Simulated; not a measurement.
**SrNbO3: the effect of Hubbard term**

SrNbO3:

```xyz
5
Lattice="4.0697 0.0000 0.0000 0.0000 4.0697 0.0000 0.0000 0.0000 4.0697" Properties=species:S:1:pos:R:3 pbc="T T T"
Nb    0.0000    0.0000    0.0000
Sr    2.0348    2.0348    2.0348
O     2.0348    0.0000    0.0000
O     0.0000    0.0000    2.0348
O     0.0000    2.0348    0.0000
```

The cell comes from a database or a generator and needn't be the stable form of this composition.

Alike in all runs:

* Program: an electronic-structure code
* Task: projected density of states
* Functional: PBEsol
* Potentials or basis: built-in PAW
* Cutoff: 420 eV (not typed: the program's choice for these potentials)
* k mesh: 7 × 7 × 7
* Occupations: fermi-dirac, width 0.05 eV
* Spin: no spin polarisation
* Hubbard projectors: ortho-atomic (the default)
* Double counting: fll (the default)

```tsv
Hubbard term	pressure (GPa)
none	-6.8
Nb d U = 1 eV	-6.5
Nb d U = 2 eV	-6.3
Nb d U = 3 eV	-6.0
Nb d U = 4 eV	-5.7
Nb d U = 5 eV	-5.4
Nb d U = 6 eV	-5.1
Nb d U = 8 eV	?
```

Q: What does the run with Hubbard term Nb d U = 8 eV give?

A: Pressure -4.4 GPa.

Worked out: A straight line through the other rows of the pressure, of slope 0.282 GPa per eV, extrapolates to -4.6 GPa, against the run's -4.4.

Caveats: an odd number of electrons without spin polarisation forces a metal; a magnetic or distorted state may lie lower; the PAW data sets come from PBE, with cores solved anew for the run's functional, which leaves a small shift of forces and pressure; U without spin polarisation on a metal has little footing (some runs).

Timing: 8 timed runs behind this (inputs of 5 atoms) took 7.7 to 14 s of wall time each (median 12 s), on 2 threads of Intel Xeon at 2.5 GHz (Skylake/Cascade Lake). Launch command: `dft run input.yaml --threads 2 --pin off --max-ram 5632MiB --backend cpu --events-out ev --progress --plain --runs-dir out`. The hosts were shared with other jobs. The program was a development build.
